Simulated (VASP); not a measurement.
## Os4Ru3 in VASP: the effect of functional

The system is Os4Ru3, a slab with vacuum.

```
Os Ru
1.0
     2.72701    0.00000    0.00000
    -1.36351    2.36166    0.00000
     0.00000    0.00000   27.90096
Os Ru
4 3
Direct
  0.66667 0.33333 0.26881
  0.66667 0.33333 0.42294
  0.66667 0.33333 0.57706
  0.66667 0.33333 0.73119
  0.33333 0.66667 0.34587
  0.33333 0.66667 0.50000
  0.33333 0.66667 0.65413
```

Alike in all runs:

```yaml
Program: VASP 6.6.1
Task: work function
Cutoff: 520 eV
k_mesh: 8 × 8 × 1
Occupations: fermi-dirac, width 0.05 eV
Spin: no spin polarisation
```

```tsv
functional	potentials or basis	largest force (eV/Å)	work function (eV)
LDA	VASP PAW LDA potentials, release 64 (Os, Ru_pv)	1.32	5.75
PBEsol	VASP PAW PBE potentials, release 64 (Os, Ru_pv)	1.09	5.53
RPBE	VASP PAW PBE potentials, release 64 (Os, Ru_pv)	0.81	5.26
revPBE	VASP PAW PBE potentials, release 64 (Os, Ru_pv)	0.81	5.28
BLYP	VASP PAW PBE potentials, release 64 (Os, Ru_pv)	?	?
PW91	VASP PAW PBE potentials, release 64 (Os, Ru_pv)	0.82	5.46
```

Question: What does the run with functional BLYP give?

Answer: Largest force 0.82 eV/Å; work function 5.07 eV.

Caveats: the PAW data sets were made with another functional, which shifts forces and pressure a little (some runs).

Runs at the PBE level aren't shown here.

Timing: 6 timed runs behind this took 1.8 to 3.4 min of wall time each (median 1.9 min), on one MPI rank of AMD EPYC 9R45 (Zen 5). Launch command: `mpirun -np 1 vasp_std > vasp.out`. The hosts were shared with other jobs.
